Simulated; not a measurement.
Deforming Al

```yaml
crystal:
  lattice:
    - [-1.59122, 1.59122, 1.59122]
    - [1.59122, -1.59122, 1.59122]
    - [1.59122, 1.59122, -1.59122]
  atoms:
    - { symbol: Al, position: [0.00000, 0.00000, 0.00000] }
```

Conventional cell: a = 3.182 Å, b = 3.182 Å, c = 3.182 Å, α = 90.00°, β = 90.00°, γ = 90.00°. Al (atom 1) is surrounded by 8 Al at 2.76 Å.

Structure from Materials Project entry mp-998860 (possibly hypothetical), not relaxed further.

The calculation used an electronic-structure code, DFT, r2SCAN, all-electron LAPW, scalar-relativistic.

The runs use a Γ-centred 18×18×18 k mesh, Fermi–Dirac smearing of 0.08 eV, basis error target 0.5 meV/atom, no spin polarisation.

The unchanged cell is at 0.60 GPa.

In a metal, stresses and small energies carry noise from the k mesh.

x, y and z are the Cartesian axes of the cell as listed; fractional coordinates follow a strain, and an engineering shear is twice the off-diagonal strain component.

With xy engineering shear strain of +4 %: energy change +5 meV/atom; stress change (xx, yy, zz, yz, xz, xy) 0.26, 0.26, -0.06, 0.00, 0.00, -2.62 GPa, compression positive.

With this change (z strained by +4 % at fixed volume), what becomes of the energy and stress?

Energy change -4 meV/atom; stress change (xx, yy, zz, yz, xz, xy) -0.81, -0.81, 1.50, 0.00, 0.00, 0.00 GPa, compression positive.

Cost: 3 timed runs behind this took 8 to 28 s of wall time each, on one thread (processor not recorded). The program was a development build.
